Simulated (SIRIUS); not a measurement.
Crystal: TiSi.

```xyz
2
Lattice="1.8162 -2.1176 0.0000 1.8162 2.1176 0.0000 0.0000 0.0000 3.8039" Properties=species:S:1:pos:R:3 pbc="T T T"
Ti    1.8162    0.0000    0.0000
Si    0.0000    0.0000    1.9020
```

The cell comes from a database or a generator and needn't be the stable form of this composition.

Base run:

| Quantity | Value |
| --- | --- |
| Program | SIRIUS 7.10.0 |
| Functional | GAM |
| Potentials or basis | PseudoDojo 0.4.1 PBE standard (scalar relativistic) |
| Cutoff | 1152 eV |
| Density cutoff | 4606 eV |
| k mesh | 7 × 7 × 5 |
| Occupations | fermi-dirac, width 0.05 eV |
| Spin | no spin polarisation |

Its results: band gap on the k mesh none (metal or under the smearing width); pressure -17.0 GPa.

Problem. The run is repeated on the same cell with these changes: functional from GAM to revPBE; libxc names from ["XC_GGA_X_GAM", "XC_GGA_C_GAM"] to ["XC_GGA_X_PBE_R", "XC_GGA_C_PBE"]. What comes out?

Solution. Band gap on the k mesh none (metal or under the smearing width); pressure 1.5 GPa.

Caveats: the potentials were made for another functional, which shifts forces and pressure.

Wall-clock times with 2 atoms in the input: revPBE single point, 30 s; GAM single point, 36 s. They ran on one thread of Arm Neoverse V2. The times give a sense of scale, and aren't a controlled comparison. The hosts were shared, so the times are rough.
